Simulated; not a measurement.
Wanted: the native input for a run.

* Task: relaxation of cell and atoms
* Functional: RPBE
* Potentials or basis: built-in PAW earlier set
* Cutoff: 590 eV (not typed: the program's choice for these potentials)
* k mesh: 4 × 4 × 6
* Occupations: fermi-dirac, width 0.05 eV
* Spin: spin-orbit coupling, no magnetisation

The system is AcBr3.

```
Ac Br
1.0
     8.07000    0.00000    0.00000
    -4.03500    6.98883    0.00000
     0.00000    0.00000    4.69000
Ac Br
2 6
Direct
  0.66667 0.33333 0.75000
  0.33333 0.66667 0.25000
  0.29200 0.91700 0.75000
  0.91700 0.62500 0.25000
  0.62500 0.70800 0.75000
  0.70800 0.08300 0.25000
  0.08300 0.37500 0.75000
  0.37500 0.29200 0.25000
```

One way to write it, as run:

input.yaml

```yaml
crystal:
  lattice:
    - [8.07, 0.0, 0.0]
    - [-4.035, 6.9888250085, 0.0]
    - [0.0, 0.0, 4.69]
  atoms:
    - { symbol: Ac, position_ang: [4.035, 2.329608336, 3.5175] }
    - { symbol: Ac, position_ang: [0.0, 4.659216673, 1.1725] }
    - { symbol: Br, position_ang: [-1.343655001, 6.408752533, 3.5175] }
    - { symbol: Br, position_ang: [4.878315, 4.368015631, 1.1725] }
    - { symbol: Br, position_ang: [2.18697, 4.948088107, 3.5175] }
    - { symbol: Br, position_ang: [5.378655001, 0.580072476, 1.1725] }
    - { symbol: Br, position_ang: [-0.843315, 2.620809377, 3.5175] }
    - { symbol: Br, position_ang: [1.84803, 2.040736902, 1.1725] }
hamiltonian:
  xc: rpbe
  pseudopotentials: { kind: paw_fr }
magnetization:
  noncollinear: true
  spin_orbit: true
kpoints:
  mp_grid: { grid: [4, 4, 6] }
scf:
  occupations: { method: fermi_dirac, width: 0.05 }
output:
  forces: true
  stress: true
relax:
  f_tol: 0.01
  max_steps: 40
  cell: { stress_tol: 0.05 }
```

Potentials or basis: built-in PAW earlier set.

Launch:

```bash
$ dft run input.yaml --threads 4 --pin off --max-ram 10240MiB --backend cpu --events-out ev --progress --plain --runs-dir out
```

It gave:

```yaml
Relaxed_volume: 36.71 Å³/atom
Relaxed_cell: a = 8.451 Å, b = 8.451 Å, c = 4.748 Å, α = 90.00°, β = 90.00°, γ = 120.00°
Space_group_after_relaxing_to_0.05_Å: P6_3/m (No. 176)
Energy_gained_by_relaxing: 29.0 meV/atom
Ionic_steps: 7
Pressure_after_relaxing: 0.0 GPa
Band_gap_on_the_k_mesh: 4.02 eV
```

Caveat: the plane-wave basis is chosen anew once the cell has moved, so the energies of steps on either side of that aren't comparable; the volume moved by +11 % from the deposited cell, more than functionals usually miss; the PAW data sets come from PBE, with cores solved anew for the run's functional, which leaves a small shift of forces and pressure.

Wall time 5.3 min on 4 threads of Arm Neoverse V1 (shared host), peak memory 4.8 GiB.
